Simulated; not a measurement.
# TiNi (P4/nmm): further runs, part 2 of 3

Earlier steps stand in the parts before.

## (3) Single point, PBEsol, collinear spin, ferromagnetic start

The input, input.yaml:

```yaml
crystal:
  lattice:
    - [3.821946, 0.0, 0.0]
    - [0.0, 3.821946, 0.0]
    - [0.0, 0.0, 3.63625]
  atoms:
    - { symbol: Ni, position: [0.0, 0.0, 0.0], spin: 1.0 }
    - { symbol: Ni, position: [0.5, 0.5, 0.0], spin: 1.0 }
    - { symbol: Ti, position: [0.5, 0.0, 0.519199], spin: 1.0 }
    - { symbol: Ti, position: [0.0, 0.5, 0.480801], spin: 1.0 }
hamiltonian:
  xc: pbesol
  pseudopotentials: { kind: paw }
magnetization:
  spin_polarized: true
  initial_magnetization: 4.0
  spin_locking: { lock_magnetization: hard }
kpoints:
  mp_grid: { grid: [6, 6, 6] }
scf:
  occupations: { method: fermi_dirac, width: 0.05 }
  lower_state_search: "off"
output:
  forces: true
  stress: true
  eigenvalues: true
```

Potentials or basis: built-in PAW.

On the command line:

```
$ dft run input.yaml --threads 2 --pin off --max-ram 5632MiB --backend cpu --events-out ev --progress --plain --runs-dir out
```

The program printed:

```text
Warning: output.stress: scf.convergence.dr2_threshold = 1e-7 eV (the SCF's general default) is looser than the 4e-10 eV advised for a printed stress (1e-10 eV for each atom of the cell: 4). What an SCF threshold leaves in a stress goes as its square root, and in the free energy as the threshold itself, and one threshold admits the most on a small cell: of the crystals measured, under no hybrid functional and no lock of the moments, on runs that ended without the residual-converged pass, on stresses that held no estimate of that error, the worst erred by over 100 MPa in a component at 1e-7 eV an atom and by under 5 at 1e-10. Set scf.convergence.dr2_threshold to 4e-10 eV or tighter. The threshold is an SCF's pass mark: one that does not reach it within its budget of iterations ends unconverged, or closes short of it on a stop that the run arms, and scf.convergence.dr2_threshold's page says what that costs each kind of run
Warning: RAYON_NUM_THREADS=2 ignored (pool sized by the plan → 2); use --threads N
Engine: dft, aarch64-unknown-linux-gnu
Pseudopotentials: kind: paw
Pseudopotential: Ni, paw, valence charge 18, recommended cutoff 420 eV (normal), Ni.paw
Pseudopotential: Ti, paw, valence charge 12, recommended cutoff 420 eV (normal), Ti.paw
Functional definition: PBEsol
  exchange = pbesol_x
  correlation = pbesol_c
Crystal: 4 atoms, lattice volume = 53.116 Å³
Basis set: ecut = 420 eV, 1029 PW (Γ), exchange–correlation on 54×54×50 points (8 copies of the dense FFT grid, shifted against one another)
Bands: 39, of which v1, the nominal top of the filled ones, is band 30 counted from 1 (29 counted from 0)
Symmetry: 16 space group operations
Space group: P4/nmm (ITA 129), of the structure as read, at distance tolerance 3.8e-5 Å
Magnetic group: BNS 129.411 (UNI 1071), of the structure as read, at distance tolerance 3.8e-5 Å
k-points: 40 of 216
Non-local potential: Ni, projectors of the file, l = 0: 3, l = 1: 2, l = 2: 3, l = 3: 1
Non-local potential: Ti, projectors of the file, l = 0: 3, l = 1: 2, l = 2: 3, l = 3: 1
PAW form: soft (Blöchl's): semilocal exchange-correlation on the pseudo side does not see the compensation charge
PAW frozen core: Ni, regenerated for the run's functional, and the local potential with it (the file was generated under x = pbe(κ = 0.804, μ = 0.2195149727645171), c = pbe(β = 0.06672455060314922))
PAW frozen core: Ti, regenerated for the run's functional, and the local potential with it (the file was generated under x = pbe(κ = 0.804, μ = 0.2195149727645171), c = pbe(β = 0.06672455060314922))
PAW one-centre angular grid: Ni, 590 points (default); XC on 64 Gauss nodes
PAW one-centre angular grid: Ti, 590 points (default); XC on 64 Gauss nodes
Initial density: superposition of atomic densities (chi_scale 0.1, normalization cell)
Starting moments: Σ|m| = 4 μB on 4 of 4 sites
Initial wavefunctions: pseudopotential atomic-orbital guess
Functional: x = pbesol(κ = 0.804, μ = 0.12345679012345678), c = pbesol(β = 0.046)
SCF iter   1: F=—  HF=-16558.935380 eV  |F-HF|=—  |Δ(HF+E_count)|=         —  Δρ=7.06e-2 (↑4.90e-2 ↓7.06e-2)  dr2=6.39e0  dr2_m=6.37e-1  M=4.000 μB ∫|m|=4.000 μB  β_m=0.30  ethr=3.10e-3  ⟨swp⟩=3.9  Hψ=9490  notcnv=0
preconditioner: auto → Kerker (q_TF=auto, 2.784 Å⁻¹)  [metal: Δε(μ)=0.023 eV  Ē_g=5.308 eV  σ=0.050 eV  W_gap=0.11  n_scr=18 (ndim 8)  ℏωp=27.0 eV  f_vac=0.000  D(μ)=2.53/eV (n_scr^D=26)]
spin=Collinear: Kerker preconditioning applied to the charge; magnetization (m = ρ↑ − ρ↓) channel mixes plain (no charge-response kernel on spin).
SCF iter   2: F=—  HF=-16558.482858 eV  |F-HF|=—  |Δ(HF+E_count)|=   4.53e-1  Δρ=4.31e-2 (↑4.31e-2 ↓3.02e-2)  dr2=1.33e0  dr2_m=1.30e-1  M=4.000 μB ∫|m|=4.000 μB  β_m=0.29  ethr=3.10e-3  ⟨swp⟩=2.4  Hψ=5221  notcnv=0  defer=162
SCF iter   3: F=—  HF=-16558.352806 eV  |F-HF|=—  |Δ(HF+E_count)|=   1.30e-1  Δρ=3.65e-2 (↑1.94e-2 ↓3.65e-2)  dr2=1.24e0  dr2_m=1.96e-1  M=4.000 μB ∫|m|=4.000 μB  β_m=0.25  ethr=2.22e-3  ⟨swp⟩=2.1  Hψ=4707  notcnv=0  defer=159
SCF iter   4: F=—  HF=-16558.286089 eV  |F-HF|=—  |Δ(HF+E_count)|=   6.67e-2  Δρ=1.32e-2 (↑1.32e-2 ↓8.39e-3)  dr2=5.95e-2  dr2_m=3.22e-2  M=4.000 μB ∫|m|=4.000 μB  β_m=0.66  ethr=2.07e-3  ⟨swp⟩=2.1  Hψ=4388  notcnv=0  defer=125
SCF iter   5: F=—  HF=-16558.341060 eV  |F-HF|=—  |Δ(HF+E_count)|=   5.50e-2  Δρ=1.66e-2 (↑9.33e-3 ↓1.66e-2)  dr2=3.60e-1  dr2_m=9.68e-3  M=4.000 μB ∫|m|=4.000 μB  β_m=0.66  ethr=9.91e-5  ⟨swp⟩=2.9  Hψ=5993  notcnv=0  defer=125
SCF iter   6: F=—  HF=-16558.311185 eV  |F-HF|=—  |Δ(HF+E_count)|=   2.99e-2  Δρ=3.20e-3 (↑6.69e-4 ↓3.20e-3)  dr2=5.02e-3  dr2_m=1.29e-3  M=4.000 μB ∫|m|=4.000 μB  β_m=0.83  ethr=9.91e-5  ⟨swp⟩=2.2  Hψ=5112  notcnv=0  defer=125
SCF iter   7: F=—  HF=-16558.311141 eV  |F-HF|=—  |Δ(HF+E_count)|=   4.39e-5  Δρ=3.85e-4 (↑2.85e-4 ↓3.85e-4)  dr2=1.66e-4  dr2_m=6.97e-6  M=4.000 μB ∫|m|=4.000 μB  β_m=0.85  ethr=8.37e-6  ⟨swp⟩=1.8  Hψ=3638  notcnv=0  defer=111
SCF iter   8: F=—  HF=-16558.311148 eV  |F-HF|=—  |Δ(HF+E_count)|=   7.28e-6  Δρ=2.22e-4 (↑1.14e-4 ↓2.22e-4)  dr2=4.78e-5  dr2_m=2.57e-6  M=4.000 μB ∫|m|=4.000 μB  β_m=0.93  ethr=2.77e-7  ⟨swp⟩=2.0  Hψ=3912  notcnv=0  defer=111
SCF iter   9: F=—  HF=-16558.311144 eV  |F-HF|=—  |Δ(HF+E_count)|=   4.04e-6  Δρ=6.59e-5 (↑2.21e-5 ↓6.59e-5)  dr2=2.57e-6  dr2_m=4.02e-7  M=4.000 μB ∫|m|=4.000 μB  β_m=0.92  ethr=7.96e-8  ⟨swp⟩=1.0  Hψ=3048  notcnv=0  defer=111
iter 10 did not close the SCF: its close was put off for a magnetic moment that had not settled (scf_convergence_deferred on its scf_iter line)
SCF iter  10: F=-16558.311144 eV  HF=-16558.311144 eV  |F-HF|=6.92e-8  |Δ(HF+E_count)|=   2.53e-8  Δρ=1.25e-5 (↑1.25e-5 ↓5.93e-6)  dr2=8.51e-8  dr2_m=3.04e-8  M=4.000 μB ∫|m|=4.000 μB  β_m=0.95  ethr=1.67e-10  ⟨swp⟩=8.1  Hψ=13530  notcnv=0
SCF iter  11: F=-16558.311144 eV  HF=-16558.311144 eV  |F-HF|=8.95e-9  |Δ(HF+E_count)|=   6.31e-9  Δρ=6.42e-6 (↑2.34e-6 ↓6.42e-6)  dr2=1.09e-8  dr2_m=7.33e-9  M=4.000 μB ∫|m|=4.000 μB  ethr=1.42e-10  ⟨swp⟩=2.0  Hψ=9131  notcnv=0
SCF 1 converged in 11 iterations: F = -16558.311144 eV  dr2 = 1.09e-8
SCF converged after 11 iterations
Stability checked in part: among states of this total moment the steps that led to this state did not find it unstable. No probe was made; neither looks for a lower state of another moment (fixed_total_moment; see scf.lower_state_search)
Magnetization: 4.0000 μB (32.0000 up, 28.0000 down)
Absolute magnetization: 4.0000 μB (∫|ρ↑−ρ↓|, with the PAW one-centre terms)
Spin contamination: 0.0081 ħ² per cell (⟨S²⟩ above its minimum at these occupations)
Per-site moments (μB) at R_I (Å): [(0.622343969934364, 1.068400074672965), (0.6223439699343641, 1.068400074672965), (0.9660646232976313, 1.068400074672965), (0.9660646232976307, 1.068400074672965)]
Free energy (F): -16558.311144 eV
Harris-Foulkes:  -16558.311144 eV  (|F-HF|=8.95e-9)
Internal energy: -16558.280119 eV  (E = F + TS)
E sigma→0 (E₀):  -16558.295632 eV
Entropy (-TS):   -0.031025 eV (-7.756 meV/atom)
Fermi energy:    16.088225 (↑ 16.594616, ↓ 15.581834) eV
--- Per-component energies (eV) ---
  E_band       = -886.045622
  E_kinetic    = 1116.050036
  E_local      = -9167.626461  (includes V_loc(G=0)·N_el)
  E_nonlocal   = 1289.168347
  E_hartree    = 3863.771574
  E_xc         = -364.690688
  E_vxc        = -464.777956  (∫ρ·V_xc dr)
  E_paw        = -5234.074774  (= ΣΔE_a)
  E_vpaw       = -1386.391876  (= ΣTr[D̂ρ^β])
  E_aug_tail   = 0.001181  (compensation charges beyond the density's cutoff)
  E_ewald      = -8061.552681
  E_core_change = 0.673346  (= ΣΔE_core)
  E_smearing   = -0.031025  (= −TS)
  E_closure    = -0.000000  (closes the sum)
  Σ components = -16558.311144   (vs F -16558.311144, Δ=0.00e0)
--- Forces (eV/Å), atoms counted from 1 ---
  atom   1  Ni    -0.00000000     0.00000000     0.00000000
  atom   2  Ni    -0.00000000     0.00000000     0.00000000
  atom   3  Ti     0.00000000     0.00000000    -0.20329019
  atom   4  Ti     0.00000000     0.00000000     0.20329019
  max |Σ_I F_I| component: 2.78e-17 eV/Å
--- Stress (GPa, compression-positive) ---
        3.958608       0.000000       0.000000
        0.000000       3.958608       0.000000
        0.000000       0.000000      -6.112520
  P = ⅓ Tr σ = 0.6016 GPa (6.016 kbar)
--- Band table (eV; the first three rows and the last of 80) ---
  k-point 0 ↑: bands = ["-87.2225", "-87.2154", "-47.8403", "-47.8317", "-47.7234", "-47.7234", "-47.6815", "-47.6815", "-40.5675", "-40.3751", "-17.1943", "-17.1943", "-16.9144", "-16.7551", "-16.5845", "-16.5845", "8.2502", "11.5881", "11.8719", "12.2353", "12.3948", "12.6157", "12.6157", "14.1253", "14.1253", "14.8791", "15.1022", "15.3382", "15.9121", "16.4296", "18.0890", "18.0890", "18.2565", "18.2805", "18.2805", "18.9294", "18.9294", "19.4873", "19.6172"]
  k-point 1 ↑: bands = ["-87.2225", "-87.2154", "-47.8408", "-47.8320", "-47.7233", "-47.7233", "-47.6815", "-47.6815", "-40.5662", "-40.3746", "-17.1942", "-17.1942", "-16.9287", "-16.7646", "-16.5844", "-16.5844", "8.6154", "11.8496", "11.9472", "12.4100", "12.5075", "12.7356", "12.7356", "14.1789", "14.1789", "14.8910", "15.1026", "15.1819", "15.6640", "15.9532", "16.5013", "16.5013", "18.1975", "18.6731", "18.6731", "18.9914", "19.4617", "20.1613", "20.1613"]
  k-point 2 ↑: bands = ["-87.2225", "-87.2154", "-47.8419", "-47.8325", "-47.7232", "-47.7232", "-47.6814", "-47.6814", "-40.5635", "-40.3735", "-17.1941", "-17.1941", "-16.9572", "-16.7838", "-16.5843", "-16.5843", "9.6296", "11.9399", "12.5635", "12.7802", "12.7812", "13.0801", "13.0801", "14.2964", "14.2964", "14.6916", "14.8217", "14.8871", "14.9817", "15.1035", "15.1903", "15.1903", "17.8079", "18.2084", "18.2084", "18.6701", "19.4097", "20.2854", "22.3163"]
  k-point 39 ↓: bands = ["-86.5542", "-86.5542", "-47.1740", "-47.1740", "-47.0869", "-47.0869", "-47.0358", "-47.0358", "-39.5552", "-39.5552", "-16.3004", "-16.3004", "-16.0665", "-16.0665", "-15.5496", "-15.5496", "12.1575", "12.1575", "12.8664", "12.8664", "14.4833", "14.4833", "14.5810", "14.5810", "14.6119", "14.6119", "16.3258", "16.3258", "16.4829", "16.4829", "17.0837", "17.0837", "17.2373", "17.2373", "19.0848", "19.0848", "19.8310", "19.8310", "19.9266"]
```

It took 5.7 s on 2 threads of Arm Neoverse V2, shared host; peak memory 0.42 GiB.

Results:

```
Free energy     : -16558.3111 eV
Pressure        : 0.6 GPa
Largest force   : 0.203 eV/Å
Net moment      : 4.00 μB per cell
Absolute moment : 4.00 μB per cell
Site moments    : Ni +0.62; Ti +0.97 μB
```

Forces on the atoms (eV/Å):
```
Ni   0.000  0.000  0.000
Ni   0.000  0.000  0.000
Ti   0.000  0.000 -0.203
Ti   0.000  0.000  0.203
```

Caveat: the total moment is fixed, so each spin has its own Fermi level; the PAW data sets come from PBE, with cores solved anew for the run's functional, which leaves a small shift of forces and pressure; the thresholds are loose for stress.

## (4) Single point, PBEsol, collinear spin, ferromagnetic start

The input, input.yaml:

```yaml
crystal:
  lattice:
    - [3.821946, 0.0, 0.0]
    - [0.0, 3.821946, 0.0]
    - [0.0, 0.0, 3.63625]
  atoms:
    - { symbol: Ni, position: [0.0, 0.0, 0.0], spin: 1.25 }
    - { symbol: Ni, position: [0.5, 0.5, 0.0], spin: 1.25 }
    - { symbol: Ti, position: [0.5, 0.0, 0.519199], spin: 1.25 }
    - { symbol: Ti, position: [0.0, 0.5, 0.480801], spin: 1.25 }
hamiltonian:
  xc: pbesol
  pseudopotentials: { kind: paw }
magnetization:
  spin_polarized: true
  initial_magnetization: 5.0
  spin_locking: { lock_magnetization: hard }
kpoints:
  mp_grid: { grid: [6, 6, 6] }
scf:
  occupations: { method: fermi_dirac, width: 0.05 }
  lower_state_search: "off"
output:
  forces: true
  stress: true
  eigenvalues: true
```

On the command line:

```
$ dft run input.yaml --threads 2 --pin off --max-ram 5632MiB --backend cpu --events-out ev --progress --plain --runs-dir out
```

Wall time 5.5 s (2 threads of Arm Neoverse V2, shared host); peak memory 0.41 GiB.

The run converged. Its results:

```
Free energy     : -16557.6724 eV
Pressure        : 3.6 GPa
Largest force   : 0.282 eV/Å
Net moment      : 5.00 μB per cell
Absolute moment : 5.00 μB per cell
Site moments    : Ni +0.82; Ti +1.14 μB
```

Forces in eV/Å, atoms in the order of the input:
```
Ni   0.000  0.000  0.000
Ni   0.000  0.000  0.000
Ti   0.000  0.000 -0.282
Ti   0.000  0.000  0.282
```

Stress tensor (GPa, compression positive):
```
 6.04  0.00  0.00
 0.00  6.04  0.00
 0.00  0.00 -1.32
```

Caveat: the total moment is fixed, so each spin has its own Fermi level; the PAW data sets come from PBE, with cores solved anew for the run's functional, which leaves a small shift of forces and pressure; the thresholds are loose for stress.

## (5) Single point, PBEsol, collinear spin, ferromagnetic start

The input, input.yaml:

```yaml
crystal:
  lattice:
    - [3.821946, 0.0, 0.0]
    - [0.0, 3.821946, 0.0]
    - [0.0, 0.0, 3.63625]
  atoms:
    - { symbol: Ni, position: [0.0, 0.0, 0.0], spin: 1.5 }
    - { symbol: Ni, position: [0.5, 0.5, 0.0], spin: 1.5 }
    - { symbol: Ti, position: [0.5, 0.0, 0.519199], spin: 1.5 }
    - { symbol: Ti, position: [0.0, 0.5, 0.480801], spin: 1.5 }
hamiltonian:
  xc: pbesol
  pseudopotentials: { kind: paw }
magnetization:
  spin_polarized: true
  initial_magnetization: 6.0
  spin_locking: { lock_magnetization: hard }
kpoints:
  mp_grid: { grid: [6, 6, 6] }
scf:
  occupations: { method: fermi_dirac, width: 0.05 }
  lower_state_search: "off"
output:
  forces: true
  stress: true
  eigenvalues: true
  write_density: true
  write_potential: true
  elf: true
  volumetric_format: npy
```

On the command line:

```
$ dft run input.yaml --threads 2 --pin off --max-ram 5632MiB --backend cpu --events-out ev --progress --plain --runs-dir out
```

It took 6.8 s on 2 threads of Arm Neoverse V2, shared host; peak memory 0.42 GiB.

It converged, with:

```
Free energy     : -16556.7772 eV
Pressure        : 7.3 GPa
Largest force   : 0.454 eV/Å
Net moment      : 6.00 μB per cell
Absolute moment : 6.00 μB per cell
Site moments    : Ni +1.03; Ti +1.31 μB
```

Forces on the atoms (eV/Å):
```
Ni   0.000  0.000  0.000
Ni   0.000  0.000  0.000
Ti   0.000  0.000 -0.454
Ti   0.000  0.000  0.454
```

Stress tensor (GPa, compression positive):
```
8.19 0.00 0.00
0.00 8.19 0.00
0.00 0.00 5.43
```

Caveat: the total moment is fixed, so each spin has its own Fermi level; the PAW data sets come from PBE, with cores solved anew for the run's functional, which leaves a small shift of forces and pressure; the thresholds are loose for stress.

[end of part 2 of 3]
